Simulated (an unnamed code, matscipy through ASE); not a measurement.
# The equilibrium volume of 6 crystals: PBE beside Tersoff-Brenner, PBEsol-D3(BJ)

Computed equilibrium volume (Å³/atom) at each level. Volumes are each level's own minimum, from an equation of state or a relaxation of the cell. Not every cell is the stable form of its formula. Spin polarisation and spin-orbit coupling are off unless named.

- PBE: unnamed code (all-electron LAPW, scalar-relativistic); k meshes of 512 to 2197 points
- Tersoff-Brenner: matscipy through ASE (Tersoff_PRB_39_5566_Si_C) for Si, C, SiC; matscipy through ASE (Matsunaga_Fisher_Matsubara_Jpn_J_Appl_Phys_39_48_B_C_N) for BN; matscipy through ASE (Kioseoglou_PSSb_245_1118_AlN) for Al; matscipy through ASE (Albe_PRB_65_195124_PtC) for Pt
- PBEsol-D3(BJ): unnamed code (all-electron LAPW, scalar-relativistic); k meshes of 512 to 2197 points

| crystal | PBE | Tersoff-Brenner | PBEsol-D3(BJ) |
| --- | --- | --- | --- |
| BN (F-43m) | 5.953 | 6.106 | 5.799 |
| Si (Fd-3m) | 20.455 | 20.034 | 19.617 |
| Al (Fm-3m) | 16.511 | 17.579 | 15.586 |
| Pt (Fm-3m) | 15.652 | 15.029 | 14.634 |
| C (Fd-3m) | 5.695 | 5.667 | 5.564 |
| SiC (F-43m) | 10.502 | 10.085 | 10.158 |

**Question.** How do the values move from PBE?

**Answer.** Tersoff-Brenner scatters about PBE (2 above, 4 below), with a median shift of -1.3 % (-4.0 % for Pt to +6.5 % for Al). PBEsol-D3(BJ) lies below PBE in 6 of 6 crystals, with a median shift of -3.7 % (-6.5 % for Pt to -2.3 % for C). The figures use the values as printed. Classical potentials are fitted to measured data of the phases that they were made for, so their distance from PBE holds the errors of both. Spin-orbit coupling, where left out, moves volumes and moduli of the heaviest elements a little. Meshes of this size aren't converged for the metals. Columns can differ in task within a row, which adds scatter of its own.

All three levels order the six volumes identically, from diamond to silicon, so the differences between methods don't disturb the basic size trend. Within the tetrahedral solids, that trend follows the valence shell: compact second-shell orbitals give short, stiff bonds in C and BN, silicon's more diffuse third-shell orbitals give longer ones, and SiC falls between.

Among these four, the contraction from PBE to PBEsol-D3(BJ) is larger for Si than for SiC, BN or C, as expected when a softer lattice responds to added cohesion. Stiffness alone can't explain the whole set, since Pt is stiff yet contracts most. PBEsol's weaker gradient correction to exchange and the dispersion attraction can both shrink the cell, and these columns don't separate them. Silicon at 19.617 Å³/atom lies below the well-known measured volume, possibly because the pairwise attraction overbinds a functional already suited to solids. The Tersoff-Brenner value for Al is instead too large, probably because a potential built for the nitride transfers imperfectly to close-packed metallic bonding.

Wall-clock times: matscipy through ASE (6 runs), 0.78 to 1.7 s each; PBEsol+D3(BJ) cell relaxation in the unnamed code (6 runs), 3.2 to 33 s each; PBE equation of state in the unnamed code (6 runs), 11 to 81 s each. They ran on one thread of various AMD EPYC, Arm Neoverse and Intel Xeon processors. Each time covers all that its run computed. The hosts were shared with other jobs. The unnamed code was a development build.
